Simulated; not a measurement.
**WS2: the effect of functional**

WS2:

```
W S
1.0
     1.57900    0.91164    6.16333
    -1.57900    0.91164    6.16333
     0.00000   -1.82327    6.16333
W S
1 2
Direct
  0.00000 0.00000 0.00000
  0.58100 0.58100 0.58100
  0.75030 0.75030 0.75030
```

Measurements of this composition are mostly on another form, of space group No. 194.

Alike in all runs:

```yaml
Program: an electronic-structure code
Task: band structure
Potentials_or_basis: all-electron LAPW, scalar-relativistic
Cutoff: 265 eV (chosen from the basis error)
Basis_error_allowed: 0.002 eV/atom
k_mesh: 10 × 10 × 10
Occupations: fermi-dirac, width 0.05 eV
Spin: no spin polarisation
```

```tsv
functional	gap on the mesh (eV)	pressure (GPa)	largest force (eV/Å)
LDA	0.99	-3.6	0.58
PBEsol	?	?	?
r2SCAN	1.18	2.6	0.62
```

Q: What does the run with functional PBEsol give?

A: gap on the mesh 1.02 eV; pressure -0.6 GPa; largest force 0.60 eV/Å.

Caveats: spin-orbit coupling is left out, which moves the levels of the heavy elements.

A k mesh can miss the band edges.

Wall time of the runs with 3 atoms in the input: LDA band structure, 53 s; PBEsol band structure, 54 s; r2SCAN band structure, 58 s. They ran on 2 threads of Arm Neoverse V2. This isn't a like-for-like benchmark. The hosts were shared, and the program was a development build.
